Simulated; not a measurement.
NbN, DFT, PBE, all-electron PAW with datasets made for the crystal, scalar-relativistic, run on 1 thread of Arm Neoverse V1 on a shared host.

The geometry is COD entry 1539168, unchecked; take it as a test cell. The listed cell was then made from it by scaling, straining or moving an atom.

Command: `dft run input.yaml --threads 1 --pin off --max-ram 4096MiB --backend cpu --events-out ev --progress --plain --runs-dir out`

```yaml
crystal:
  lattice:
    - [2.9670011375, 0.0, 0.0]
    - [-1.4835005688, 2.5694983581, 0.0]
    - [0.0, 0.0, 5.37186]
  atoms:
    - { symbol: Nb, position: [0.3333333333, 0.6666666667, 0.25] }
    - { symbol: Nb, position: [0.6666666667, 0.3333333333, 0.75] }
    - { symbol: "N", position: [0.0, 0.0, 0.0] }
    - { symbol: "N", position: [0.0, 0.0, 0.5] }
kpoints:
  mp_grid: { grid: [14, 14, 7] }
scf:
  occupations: { method: fermi_dirac, width: 0.05 }
hamiltonian:
  xc: pbe
  pseudopotentials: { kind: all_electron, datasets: crystal }
output:
  forces: true
  stress: true
  eigenvalues: true
  efg: { contact_densities: true }
```

**Question.** How large is the problem that the program sets up?

**Answer.** 96 irreducible k-points, 659 plane waves at Γ, 29 bands.

**Question.** Estimate the wall time and the peak memory.

**Answer.** 30 s of wall time for 9 SCF iterations, with a peak of 0.76 GiB. Times on shared machines scatter by tens of per cent.

**Question.** And the same cell and mesh by PAW (frozen-core files), asked for forces, stress, eigenvalues, efg, on the same hardware?

**Answer.** 5.8 s, peak memory 0.38 GiB.
